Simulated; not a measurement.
A crystal relaxed with r2SCAN in a plane-wave code has space group P2_1 (No. 4) and a = 3.922 Å, b = 3.964 Å, c = 5.589 Å, β = 110.4°.

| atom | site | x | y | z |
| --- | --- | --- | --- | --- |
| K | 2a | 0.1402 | 0.2388 | 0.2793 |
| Xx | 2a | 0.4654 | 0.1024 | 0.9315 |
| O | 2a | 0.3927 | 0.2593 | 0.7888 |

The r2SCAN gap is indirect, 4.57 eV (B to Γ), below the direct gap of 4.59 eV at Γ. Least and direct gap differ so little that the kind isn't settled. The HSE06 gap is indirect, 5.61 eV (B to Γ), below the direct gap of 5.63 eV at Γ. PBE gives an indirect gap of 3.96 eV, from B to Γ; the least direct gap is 3.98 eV at Γ. Meshes: r2SCAN 8×6×6, HSE06 4×4×4, PBE 8×6×6. r2SCAN's ε∞ is 2.3, 2.4 and 2.4 along x, y and z.

Task: Which element is Xx?
A. Li
B. H
C. I
D. Rb

Result: B. Xx is H: KOH (P2_1) from a database of computed structures. K is surrounded by 5 O at 2.67–2.87 Å and 4 H at 2.67–2.74 Å; H is surrounded by 1 O at 0.97 Å and 4 K at 2.67–2.74 Å; O is surrounded by 1 H at 0.97 Å and 5 K at 2.67–2.87 Å.

No spin polarisation and no zero-point or thermal motion.

The meshes of the hybrids are coarse, so their gaps aren't converged to the digits shown.

Time and hardware: 8 timed runs behind this (inputs of 6 atoms) needed 10 s to 2 min of wall time each (median 90 s), on 4 threads of Arm Neoverse N1. Of these: PBE band structure, 14 s; r2SCAN relaxation, 2 min. The times give a sense of scale, and aren't a controlled comparison. The hosts were shared, so the times are rough. The program was a development build.
